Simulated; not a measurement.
HfTe2:

```xyz
3
Lattice="3.9924 0.0000 0.0000 -1.9962 3.4575 0.0000 0.0000 0.0000 7.0324" Properties=species:S:1:pos:R:3 pbc="T T T"
Hf    0.0000    0.0000    0.0000
Te    1.9962    1.1525    5.2933
Te    0.0000    2.3050    1.7391
```

The cell is a database's computed one.

Base run:

```yaml
Program: an electronic-structure code
Functional: PBE
Potentials_or_basis: built-in PAW
Cutoff: "420 eV (not typed: the program's choice for these potentials)"
k_mesh: 8 × 8 × 4
Occupations: gaussian, width 0.05 eV
Spin: no spin polarisation
```

Its results: band gap on the k mesh none (metal or under the smearing width); pressure 0.7 GPa; largest force 0.223 eV/Å.

The run is repeated on the same cell with these changes: functional from PBE to RPBE; occupations from gaussian, width 0.05 eV to gaussian, width 0.01 eV. What comes out?

Band gap on the k mesh none (metal or under the smearing width); pressure 2.4 GPa; largest force 0.323 eV/Å.

Caveats: this functional lacks dispersion, which binds the layers, so the pressure and a relaxed spacing across them are unreliable; spin-orbit coupling is left out, which moves the levels of the heavy elements (some runs); the PAW data sets come from PBE, with cores solved anew for the run's functional, which leaves a small shift of forces and pressure (some runs).

Wall time of the runs with 3 atoms in the input: PBE single point, 11 s; RPBE band structure, 21 s. They ran on 2 threads of Intel Xeon at 2.5 GHz (Skylake/Cascade Lake). Launch command: `dft run input.yaml --threads 2 --pin off --max-ram 5632MiB --backend cpu --events-out ev --progress --plain --runs-dir out`. Each time covers all that its run computed. The hosts were shared, and the program was a development build.
